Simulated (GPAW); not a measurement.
A run of GPAW 26.7.0:

Contents of run.py:

```python
from ase import Atoms
from ase.filters import FrechetCellFilter
from ase.io import write
from ase.optimize import BFGS
from ase.units import GPa
from gpaw import GPAW, PW, setup_paths

setup_paths.insert(0, '.')

atoms = Atoms(['Y', 'N'],
              cell=[[0.0, 2.4385, 2.4385],
                    [2.4385, 0.0, 2.4385],
                    [2.4385, 2.4385, 0.0]],
              scaled_positions=[[0.0, 0.0, 0.0],
                                [0.5, 0.5, 0.5]],
              pbc=True)

calc = GPAW(mode=PW(800),
            xc='PBEsol',
            kpts={'size': (9, 9, 9), 'gamma': True},
            occupations={'name': 'fermi-dirac', 'width': 0.05},
            nbands=18,
            convergence={'density': 1e-05, 'forces': 0.0001},
            maxiter=150,
            txt='gpaw.txt')
atoms.calc = calc
opt = BFGS(FrechetCellFilter(atoms, scalar_pressure=2 * GPa), trajectory='relax.traj', logfile='-')
done = opt.run(fmax=0.02, steps=60)
calc.write('gs.gpw')
write('result.traj', atoms)
print('Converged:', done)
print('Cell:', atoms.cell.cellpar().round(4))
print('Volume:', round(atoms.get_volume(), 4))
print(atoms.get_scaled_positions().round(5))
```

Potentials or basis: PAW data sets generated in the run's folder for this functional, pw.

Run with:

```bash
$ gpaw-setup -f PBEsol N Y
$ OMP_NUM_THREADS=1 python run.py
```

Hardware: 1 thread of Arm Neoverse V1, with other jobs on the host.

Problem. Estimate the wall time of this run.

Solution. Wall time 63 s on 1 thread of Arm Neoverse V1, on a shared host, peak memory 0.19 GiB. Counts: scf iterations 29, plane waves 1504, bands 18, k points 35, ion steps 3.
